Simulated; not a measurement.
Input, command and steps of a relaxation.

```yaml
crystal:
  lattice:
    - [5.5259298353, -0.1141559274, -0.2616676559]
    - [-2.6387145471, 5.9652686436, 0.2872064926]
    - [-1.868753739, -0.9625549117, 10.8442502046]
  atoms:
    - { symbol: Ca, position: [0.0267768366, 0.7564558237, 0.0842958601] }
    - { symbol: Ca, position: [0.9732231634, 0.2435441763, 0.9157041399] }
    - { symbol: H, position: [0.4809314737, 0.5842546006, 0.2014196269] }
    - { symbol: H, position: [0.5190685263, 0.4157453994, 0.7985803731] }
    - { symbol: H, position: [0.6534550793, 0.7085012961, 0.521849232] }
    - { symbol: H, position: [0.3465449207, 0.2914987039, 0.478150768] }
    - { symbol: H, position: [-0.0086251296, 0.7116774259, 0.4617950012] }
    - { symbol: H, position: [1.0086251296, 0.2883225741, 0.5382049988] }
    - { symbol: H, position: [0.8248585569, 0.2542448883, 0.3081848265] }
    - { symbol: H, position: [0.1751414431, 0.7457551117, 0.6918151735] }
    - { symbol: P, position: [0.5706886437, 0.295242093, 0.1321344601] }
    - { symbol: P, position: [0.4293113563, 0.704757907, 0.8678655399] }
    - { symbol: P, position: [0.2663368853, 0.6387155959, 0.3782323666] }
    - { symbol: P, position: [0.7336631147, 0.3612844041, 0.6217676334] }
    - { symbol: O, position: [0.7797383505, 0.3349928928, 0.0534690891] }
    - { symbol: O, position: [0.2202616495, 0.6650071072, 0.9465309109] }
    - { symbol: O, position: [0.1400416995, 0.3886480245, 0.4113020944] }
    - { symbol: O, position: [0.8599583005, 0.6113519755, 0.5886979056] }
    - { symbol: O, position: [0.6156660846, 0.5477547512, 0.1615020952] }
    - { symbol: O, position: [0.3843339154, 0.4522452488, 0.8384979048] }
    - { symbol: O, position: [0.6327148252, 0.1842542553, 0.256819723] }
    - { symbol: O, position: [0.3672851748, 0.8157457447, 0.743180277] }
    - { symbol: O, position: [0.0662512044, 0.7511033608, 0.3850153028] }
    - { symbol: O, position: [0.9337487956, 0.2488966392, 0.6149846972] }
    - { symbol: O, position: [0.2716186968, 0.1459589054, 0.0717982482] }
    - { symbol: O, position: [0.7283813032, 0.8540410946, 0.9282017518] }
    - { symbol: O, position: [0.5411028149, 0.7834806583, 0.4716444731] }
    - { symbol: O, position: [0.4588971851, 0.2165193417, 0.5283555269] }
    - { symbol: O, position: [0.2994977517, 0.6598909696, 0.2434827434] }
    - { symbol: O, position: [0.7005022483, 0.3401090304, 0.7565172566] }
basis:
  ecutwfc: 420
kpoints:
  mp_grid: { grid: [4, 4, 2] }
hamiltonian:
  xc: pbe
  dispersion: d3bj
scf:
  occupations: { method: gaussian, width: 0.02 }
output:
  forces: true
  stress: true
  eigenvalues: true
relax:
  adjacent_minimum: "off"
  f_tol: 0.02
  max_steps: 60
  cell: { stress_tol: 0.1 }
```

```bash
dft run input.yaml --threads 8 --pin off --max-ram 16384MiB --backend cpu --events-out ev --progress --plain --runs-dir out
```

These are results of DFT PBE+D3(BJ), scalar-relativistic, plane waves, PAW, not measurements.

Of 14 frames 7 are shown, positions in Å and forces in eV/Å; the SCF threshold varies from step to step. Steps run on the plane waves of an earlier cell, with a Pulay correction in the pressure. The basis is chosen afresh for the last frame, the zero of the energies, and can be on the way; energy and pressure step there, also at an unchanged geometry.

```xyz
30
Lattice="5.5259 -0.1142 -0.2617 -2.6387 5.9653 0.2872 -1.8688 -0.9626 10.8443" Properties=species:S:1:pos:R:3:forces:R:3 pbc="T T T" step=1 free_energy_over_end_meV_per_atom=0.53 pressure_GPa=0.01
Ca   -2.0056    4.4283    1.1244   -0.0020   -0.0020    0.0000
Ca    3.0241    0.4603    9.7454    0.0020    0.0020    0.0000
H     0.7395    3.2365    2.2262    0.0050    0.0020   -0.0030
H     0.2790    1.6521    8.6436   -0.0050   -0.0020    0.0030
H     0.7662    3.6495    5.6916   -0.0090    0.0080   -0.0050
H     0.2523    1.2391    5.1782    0.0090   -0.0080    0.0050
H    -2.7886    3.8018    5.2145    0.0080    0.0010   -0.0090
H     3.8070    1.0867    5.6553   -0.0080   -0.0010    0.0090
H     3.3113    1.1258    3.1992    0.0000   -0.0010   -0.0010
H    -2.2928    3.7627    7.6706    0.0000    0.0010    0.0010
P     2.1276    1.5689    1.3684   -0.0040   -0.0050    0.0090
P    -1.1091    3.3197    9.5014    0.0040    0.0050   -0.0090
P    -0.9205    3.4156    4.2154    0.0010   -0.0070   -0.0050
P     1.9389    1.4729    6.6544   -0.0010    0.0070    0.0050
O     3.3249    1.8578    0.4720    0.0040    0.0020    0.0020
O    -2.3064    3.0307   10.3978   -0.0040   -0.0020   -0.0020
O    -1.0203    1.9065    4.5352   -0.0010    0.0010    0.0040
O     2.0388    2.9821    6.3345    0.0010   -0.0010   -0.0040
O     1.6550    3.0418    1.7476   -0.0060   -0.0030   -0.0020
O    -0.6365    1.8468    9.1222    0.0060    0.0030    0.0020
O     2.5302    0.7797    2.6724   -0.0020    0.0060    0.0010
O    -1.5117    4.1089    8.1974    0.0020   -0.0060   -0.0010
O    -2.3353    4.1024    4.3736   -0.0120   -0.0040    0.0090
O     3.3538    0.7862    6.4962    0.0120    0.0040   -0.0090
O     0.9816    0.7706    0.7494    0.0010    0.0000   -0.0010
O     0.0368    4.1180   10.1203   -0.0010    0.0000    0.0010
O     0.0413    4.1579    5.1981    0.0120   -0.0070    0.0120
O     0.9771    0.7306    5.6717   -0.0120    0.0070   -0.0120
O    -0.5413    3.6679    2.7515    0.0050    0.0000   -0.0010
O     1.5597    1.2207    8.1182   -0.0050    0.0000    0.0010
30
Lattice="5.5350 -0.1504 -0.2684 -2.6796 6.0076 0.3320 -1.8786 -0.8778 10.8081" Properties=species:S:1:pos:R:3:forces:R:3 pbc="T T T" step=3 free_energy_over_end_meV_per_atom=0.51 pressure_GPa=-0.01
Ca   -2.0281    4.4546    1.1365   -0.0010    0.0150    0.0010
Ca    3.0049    0.5249    9.7352    0.0010   -0.0150   -0.0010
H     0.7240    3.2443    2.2282    0.0090    0.0050    0.0050
H     0.2528    1.7351    8.6435   -0.0090   -0.0050   -0.0050
H     0.7501    3.6993    5.6928    0.0160   -0.0110   -0.0050
H     0.2267    1.2801    5.1789   -0.0160    0.0110    0.0050
H    -2.8056    3.8663    5.2077   -0.0080   -0.0060    0.0000
H     3.7824    1.1131    5.6640    0.0080    0.0060    0.0000
H     3.2873    1.1287    3.2221    0.0010    0.0020   -0.0150
H    -2.3105    3.8508    7.6496   -0.0010   -0.0020    0.0150
P     2.1099    1.5628    1.3863    0.0090   -0.0250    0.0290
P    -1.1331    3.4166    9.4854   -0.0090    0.0250   -0.0290
P    -0.9361    3.4618    4.2182    0.0110   -0.0010   -0.0070
P     1.9129    1.5176    6.6535   -0.0110    0.0010    0.0070
O     3.3122    1.8434    0.4939    0.0140   -0.0020   -0.0070
O    -2.3354    3.1360   10.3778   -0.0140    0.0020    0.0070
O    -1.0463    1.9562    4.5498   -0.0040   -0.0050    0.0060
O     2.0231    3.0233    6.3219    0.0040    0.0050   -0.0060
O     1.6388    3.0396    1.7528   -0.0270   -0.0040   -0.0060
O    -0.6620    1.9398    9.1188    0.0270    0.0040    0.0060
O     2.5050    0.7821    2.6973   -0.0060    0.0150    0.0030
O    -1.5282    4.1973    8.1744    0.0060   -0.0150   -0.0030
O    -2.3477    4.1578    4.3664    0.0040    0.0100   -0.0060
O     3.3245    0.8216    6.5053   -0.0040   -0.0100    0.0060
O     0.9660    0.7626    0.7661    0.0090    0.0010   -0.0040
O     0.0108    4.2168   10.1056   -0.0090   -0.0010    0.0040
O     0.0267    4.2070    5.1977   -0.0230    0.0240    0.0060
O     0.9501    0.7725    5.6740    0.0230   -0.0240   -0.0060
O    -0.5507    3.6993    2.7535    0.0110    0.0000   -0.0030
O     1.5275    1.2801    8.1182   -0.0110    0.0000    0.0030
30
Lattice="5.5409 -0.1572 -0.2667 -2.6883 6.0145 0.3564 -1.8767 -0.8294 10.7761" Properties=species:S:1:pos:R:3:forces:R:3 pbc="T T T" step=5 free_energy_over_end_meV_per_atom=0.44 pressure_GPa=-0.01
Ca   -2.0356    4.4662    1.1455    0.0060   -0.0260    0.0020
Ca    3.0115    0.5617    9.7204   -0.0060    0.0260   -0.0020
H     0.7263    3.2566    2.2272   -0.0100   -0.0010    0.0100
H     0.2496    1.7713    8.6386    0.0100    0.0010   -0.0100
H     0.7520    3.7291    5.6907   -0.0090    0.0020   -0.0090
H     0.2239    1.2988    5.1752    0.0090   -0.0020    0.0090
H    -2.8136    3.8938    5.1878    0.0040   -0.0040    0.0040
H     3.7895    1.1341    5.6781   -0.0040    0.0040   -0.0040
H     3.2886    1.1537    3.2382    0.0050   -0.0070    0.0060
H    -2.3127    3.8742    7.6276   -0.0050    0.0070   -0.0060
P     2.1157    1.5653    1.3999    0.0100    0.0060   -0.0320
P    -1.1397    3.4625    9.4659   -0.0100   -0.0060    0.0320
P    -0.9322    3.4927    4.2201    0.0200   -0.0130   -0.0020
P     1.9082    1.5351    6.6458   -0.0200    0.0130    0.0020
O     3.3255    1.8391    0.5145   -0.0190   -0.0050    0.0380
O    -2.3495    3.1888   10.3513    0.0190    0.0050   -0.0380
O    -1.0477    1.9884    4.5579    0.0000    0.0120    0.0010
O     2.0237    3.0394    6.3079    0.0000   -0.0120   -0.0010
O     1.6352    3.0445    1.7447    0.0160    0.0010   -0.0040
O    -0.6593    1.9834    9.1212   -0.0160   -0.0010    0.0040
O     2.5012    0.8041    2.7236   -0.0060    0.0000    0.0040
O    -1.5253    4.2238    8.1423    0.0060    0.0000   -0.0040
O    -2.3445    4.1909    4.3549   -0.0180    0.0050   -0.0060
O     3.3205    0.8370    6.5109    0.0180   -0.0050    0.0060
O     0.9785    0.7592    0.7754   -0.0230   -0.0240   -0.0050
O    -0.0026    4.2686   10.0905    0.0230    0.0240    0.0050
O     0.0233    4.2404    5.2054    0.0050   -0.0040    0.0100
O     0.9527    0.7875    5.6605   -0.0050    0.0040   -0.0100
O    -0.5382    3.7257    2.7569   -0.0040   -0.0050    0.0010
O     1.5141    1.3022    8.1090    0.0040    0.0050   -0.0010
30
Lattice="5.5371 -0.1572 -0.2703 -2.6868 6.0142 0.3535 -1.8824 -0.8380 10.7835" Properties=species:S:1:pos:R:3:forces:R:3 pbc="T T T" step=7 free_energy_over_end_meV_per_atom=0.40 pressure_GPa=0.00
Ca   -2.0359    4.4582    1.1430    0.0000   -0.0010    0.0020
Ca    3.0038    0.5609    9.7237    0.0000    0.0010   -0.0020
H     0.7229    3.2487    2.2275   -0.0030   -0.0020    0.0040
H     0.2451    1.7704    8.6391    0.0030    0.0020   -0.0040
H     0.7467    3.7254    5.6894   -0.0020    0.0000   -0.0030
H     0.2212    1.2937    5.1773    0.0020    0.0000    0.0030
H    -2.8175    3.8869    5.1868    0.0040   -0.0010    0.0030
H     3.7854    1.1321    5.6799   -0.0040    0.0010   -0.0030
H     3.2822    1.1433    3.2383   -0.0010   -0.0030    0.0000
H    -2.3142    3.8757    7.6283    0.0010    0.0030    0.0000
P     2.1116    1.5575    1.3984    0.0030    0.0040   -0.0150
P    -1.1436    3.4615    9.4682   -0.0030   -0.0040    0.0150
P    -0.9364    3.4858    4.2196    0.0050   -0.0070   -0.0010
P     1.9043    1.5333    6.6470   -0.0050    0.0070    0.0010
O     3.3232    1.8319    0.5161   -0.0010    0.0040    0.0080
O    -2.3552    3.1871   10.3505    0.0010   -0.0040   -0.0080
O    -1.0508    1.9822    4.5603    0.0000    0.0050    0.0000
O     2.0188    3.0368    6.3063    0.0000   -0.0050    0.0000
O     1.6310    3.0369    1.7427    0.0030    0.0050   -0.0080
O    -0.6631    1.9822    9.1239   -0.0030   -0.0050    0.0080
O     2.4942    0.7958    2.7228   -0.0010   -0.0010    0.0040
O    -1.5263    4.2232    8.1439    0.0010    0.0010   -0.0040
O    -2.3497    4.1827    4.3526   -0.0080    0.0030   -0.0020
O     3.3177    0.8363    6.5140    0.0080   -0.0030    0.0020
O     0.9752    0.7518    0.7717   -0.0020   -0.0020    0.0040
O    -0.0073    4.2673   10.0949    0.0020    0.0020   -0.0040
O     0.0176    4.2359    5.2045    0.0000    0.0020    0.0050
O     0.9504    0.7832    5.6622    0.0000   -0.0020   -0.0050
O    -0.5418    3.7164    2.7562    0.0010   -0.0010    0.0020
O     1.5098    1.3027    8.1104   -0.0010    0.0010   -0.0020
30
Lattice="5.5433 -0.1866 -0.2747 -2.7190 6.0451 0.3978 -1.8876 -0.7531 10.7520" Properties=species:S:1:pos:R:3:forces:R:3 pbc="T T T" step=10 free_energy_over_end_meV_per_atom=0.17 pressure_GPa=0.00
Ca   -2.0535    4.4791    1.1572    0.0010   -0.0050    0.0040
Ca    2.9903    0.6263    9.7179   -0.0010    0.0050   -0.0040
H     0.7111    3.2569    2.2321    0.0000    0.0000    0.0050
H     0.2256    1.8485    8.6430    0.0000    0.0000   -0.0050
H     0.7356    3.7732    5.6926    0.0010   -0.0010   -0.0020
H     0.2011    1.3322    5.1826   -0.0010    0.0010    0.0020
H    -2.8329    3.9446    5.1775    0.0040   -0.0010    0.0000
H     3.7696    1.1608    5.6976   -0.0040    0.0010    0.0000
H     3.2607    1.1530    3.2643   -0.0070   -0.0020   -0.0060
H    -2.3239    3.9523    7.6108    0.0070    0.0020    0.0060
P     2.0985    1.5520    1.4184    0.0090    0.0060   -0.0120
P    -1.1617    3.5534    9.4567   -0.0090   -0.0060    0.0120
P    -0.9461    3.5323    4.2270    0.0000   -0.0040   -0.0070
P     1.8828    1.5731    6.6481    0.0000    0.0040    0.0070
O     3.3187    1.8173    0.5448   -0.0020    0.0000    0.0110
O    -2.3819    3.2881   10.3303    0.0020    0.0000   -0.0110
O    -1.0707    2.0324    4.5789    0.0030   -0.0040    0.0020
O     2.0075    3.0730    6.2962   -0.0030    0.0040   -0.0020
O     1.6144    3.0351    1.7424   -0.0010    0.0040   -0.0040
O    -0.6777    2.0703    9.1327    0.0010   -0.0040    0.0040
O     2.4689    0.8061    2.7546    0.0050    0.0010    0.0040
O    -1.5321    4.2993    8.1205   -0.0050   -0.0010   -0.0040
O    -2.3577    4.2364    4.3460   -0.0080    0.0030   -0.0030
O     3.2944    0.8690    6.5291    0.0080   -0.0030    0.0030
O     0.9676    0.7419    0.7875    0.0000   -0.0020    0.0050
O    -0.0308    4.3634   10.0876    0.0000    0.0020   -0.0050
O     0.0043    4.2858    5.2130   -0.0020    0.0030    0.0030
O     0.9325    0.8196    5.6621    0.0020   -0.0030   -0.0030
O    -0.5425    3.7500    2.7639   -0.0010   -0.0020    0.0010
O     1.4793    1.3554    8.1112    0.0010    0.0020   -0.0010
30
Lattice="5.5414 -0.1978 -0.2762 -2.7290 6.0621 0.4169 -1.8877 -0.7176 10.7422" Properties=species:S:1:pos:R:3:forces:R:3 pbc="T T T" step=12 free_energy_over_end_meV_per_atom=0.05 pressure_GPa=0.01
Ca   -2.0589    4.4909    1.1667    0.0010    0.0020    0.0000
Ca    2.9836    0.6558    9.7162   -0.0010   -0.0020    0.0000
H     0.7057    3.2609    2.2355   -0.0020   -0.0010    0.0010
H     0.2189    1.8858    8.6474    0.0020    0.0010   -0.0010
H     0.7297    3.7986    5.6959   -0.0040   -0.0040    0.0000
H     0.1950    1.3481    5.1870    0.0040    0.0040    0.0000
H    -2.8382    3.9672    5.1778   -0.0060    0.0000   -0.0020
H     3.7629    1.1795    5.7051    0.0060    0.0000    0.0020
H     3.2507    1.1563    3.2717   -0.0070   -0.0040    0.0010
H    -2.3260    3.9904    7.6112    0.0070    0.0040   -0.0010
P     2.0927    1.5515    1.4244    0.0000   -0.0170    0.0160
P    -1.1680    3.5952    9.4585    0.0000    0.0170   -0.0160
P    -0.9508    3.5504    4.2326    0.0070    0.0220    0.0000
P     1.8755    1.5962    6.6504   -0.0070   -0.0220    0.0000
O     3.3184    1.8138    0.5584   -0.0020    0.0070   -0.0100
O    -2.3937    3.3328   10.3245    0.0020   -0.0070    0.0100
O    -1.0749    2.0515    4.5894   -0.0080    0.0080   -0.0120
O     1.9996    3.0951    6.2936    0.0080   -0.0080    0.0120
O     1.6052    3.0354    1.7403    0.0000    0.0010   -0.0020
O    -0.6805    2.1113    9.1426    0.0000   -0.0010    0.0020
O     2.4573    0.8104    2.7650    0.0040    0.0060    0.0100
O    -1.5327    4.3362    8.1180   -0.0040   -0.0060   -0.0100
O    -2.3636    4.2545    4.3440    0.0080   -0.0080   -0.0010
O     3.2883    0.8921    6.5390   -0.0080    0.0080    0.0010
O     0.9653    0.7376    0.7924    0.0010    0.0060   -0.0090
O    -0.0406    4.4091   10.0906   -0.0010   -0.0060    0.0090
O    -0.0057    4.3091    5.2200   -0.0090   -0.0020    0.0000
O     0.9303    0.8376    5.6629    0.0090    0.0020    0.0000
O    -0.5428    3.7648    2.7703    0.0040   -0.0100   -0.0080
O     1.4674    1.3819    8.1126   -0.0040    0.0100    0.0080
30
Lattice="5.5451 -0.2042 -0.2775 -2.7371 6.0659 0.4271 -1.8904 -0.6979 10.7344" Properties=species:S:1:pos:R:3:forces:R:3 pbc="T T T" step=14 free_energy_over_end_meV_per_atom=0.00 pressure_GPa=0.00
Ca   -2.0632    4.4925    1.1692   -0.0030    0.0000    0.0010
Ca    2.9808    0.6713    9.7148    0.0030    0.0000   -0.0010
H     0.7046    3.2608    2.2366    0.0000   -0.0020    0.0010
H     0.2130    1.9031    8.6474    0.0000    0.0020   -0.0010
H     0.7253    3.8070    5.6967   -0.0050    0.0040   -0.0040
H     0.1923    1.3568    5.1873    0.0050   -0.0040    0.0040
H    -2.8444    3.9773    5.1713    0.0040    0.0050   -0.0080
H     3.7619    1.1866    5.7127   -0.0040   -0.0050    0.0080
H     3.2448    1.1560    3.2802   -0.0010    0.0000   -0.0010
H    -2.3273    4.0079    7.6039    0.0010    0.0000    0.0010
P     2.0911    1.5478    1.4301    0.0030   -0.0030    0.0050
P    -1.1735    3.6160    9.4539   -0.0030    0.0030   -0.0050
P    -0.9533    3.5594    4.2326    0.0050    0.0040   -0.0090
P     1.8709    1.6044    6.6514   -0.0050   -0.0040    0.0090
O     3.3191    1.8083    0.5663   -0.0040    0.0020   -0.0020
O    -2.4015    3.3556   10.3177    0.0040   -0.0020    0.0020
O    -1.0803    2.0616    4.5924   -0.0030   -0.0040    0.0020
O     1.9978    3.1022    6.2916    0.0030    0.0040   -0.0020
O     1.6032    3.0326    1.7411   -0.0020    0.0060   -0.0010
O    -0.6857    2.1312    9.1429    0.0020   -0.0060    0.0010
O     2.4511    0.8105    2.7739   -0.0010    0.0030   -0.0020
O    -1.5336    4.3533    8.1101    0.0010   -0.0030    0.0020
O    -2.3660    4.2644    4.3392   -0.0070   -0.0030    0.0080
O     3.2836    0.8995    6.5448    0.0070    0.0030   -0.0080
O     0.9648    0.7347    0.7951    0.0020   -0.0010   -0.0020
O    -0.0473    4.4291   10.0889   -0.0020    0.0010    0.0020
O    -0.0102    4.3185    5.2216    0.0040   -0.0040    0.0060
O     0.9277    0.8453    5.6625   -0.0040    0.0040   -0.0060
O    -0.5418    3.7698    2.7705   -0.0010   -0.0030    0.0040
O     1.4593    1.3941    8.1135    0.0010    0.0030   -0.0040
```

It took 73 s on 8 threads of Intel(R) Xeon(R) Platinum 8559C (Emerald Rapids), with other jobs on the host, peak memory 2.1 GiB.